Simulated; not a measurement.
## CdTe: the effect of functional

Crystal: CdTe.

```
CELL_PARAMETERS angstrom
4.72414 0.00000 0.00000
-2.36207 4.09122 0.00000
0.00000 0.00000 7.75154
ATOMIC_POSITIONS crystal
Te 0.66667 0.33333 0.87464
Te 0.33333 0.66667 0.37464
Cd 0.66667 0.33333 0.50036
Cd 0.33333 0.66667 0.00036
```

Measurements of this composition are mostly on another form, of space group No. 216.

The cell isn't the ideal one: volume scaled by 1.06.

Alike in all runs:

- Program: an electronic-structure code
- Task: single point
- Potentials or basis: all-electron LAPW, scalar-relativistic
- Cutoff: 216 eV (chosen from the basis error)
- Basis error allowed: 0.002 eV/atom
- k mesh: 7 × 7 × 4
- Occupations: fermi-dirac, width 0.05 eV
- Spin: no spin polarisation

```csv
functional,gap on the mesh (eV),pressure (GPa),largest force (eV/Å)
LDA,?,?,?
PBEsol,0.42,-3.0,0.01
r2SCAN,1.02,-2.1,0.01
```

Problem. What does the run with functional LDA give?

Solution. gap on the mesh 0.26 eV; pressure -4.3 GPa; largest force 0.02 eV/Å.

Caveats: spin-orbit coupling is left out, which moves the levels of the heavy elements.

Wall times with 4 atoms in the input: PBEsol single point, 31 s; LDA single point, 32 s; r2SCAN single point, 35 s. They ran on 2 threads of Arm Neoverse V1. This isn't a like-for-like benchmark. The hosts were shared with other jobs. The program was a development build.
